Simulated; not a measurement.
Consider a crystal of MgO in space group F-43m (No. 216), with Mg on 4a; O on 4c. Recipe of this trial structure of MgO: species swapped into a database cell of CdTe, with Mg on the Cd sites and O on the Te sites.

These are results of an electronic-structure code, DFT PBE, scalar-relativistic, plane waves, PAW, not measurements. Cutoff 420 eV, Γ-centred mesh, Gaussian smearing, no spin polarisation.

The zero of energy is the elements' standard structures at the same level (O₂ as a molecule); no fitted shifts are applied.

Question: Give the relaxed lattice parameters and positions.

Answer:

Space group F-43m (No. 216). a = 4.613 Å, b = 4.613 Å, c = 4.613 Å, α = 90.00°, β = 90.00°, γ = 90.00°
```json
{"atom": "Mg", "site": "4a", "symmetry": "-43m", "x": "0.0000", "y": "0.0000", "z": "0.0000"}
{"atom": "O", "site": "4c", "symmetry": "-43m", "x": "0.2500", "y": "0.2500", "z": "0.2500"}
```

It has the zinc blende type. Around Mg lie 4 O at 2.00 Å; O is surrounded by 4 Mg at 2.00 Å.

Question: Where does its energy lie, and is it a metal?

Answer: The energy over the elements is −2.584 eV/atom and the gap on the 8×8×8 mesh of the 2-atom cell is 3.48 eV.

The last run used Gaussian smearing of 0.02 eV. Kohn–Sham gaps at this level usually fall short of measured ones. Symmetry constrained the relaxation, so the result can be a saddle point. Another cell of MgO relaxed alike, in P6_3/mmc (a Materials Project cell), lies 66 meV/atom lower, so this cell isn't the stable form at this level.

Wall time of the runs, where recorded: PBE single point (2 atoms), 0.59 s; PBE cell relaxation (3 runs, 2 to 4 atoms), 2 to 4.7 s each. They ran on one thread of Arm Neoverse V2. Launch command: `dft run input.yaml --threads 1 --pin off --max-ram 2560MiB --backend cpu --events-out ev --progress --plain --runs-dir out`. Each time covers all that its run computed. The hosts were shared, and the program was a development build.
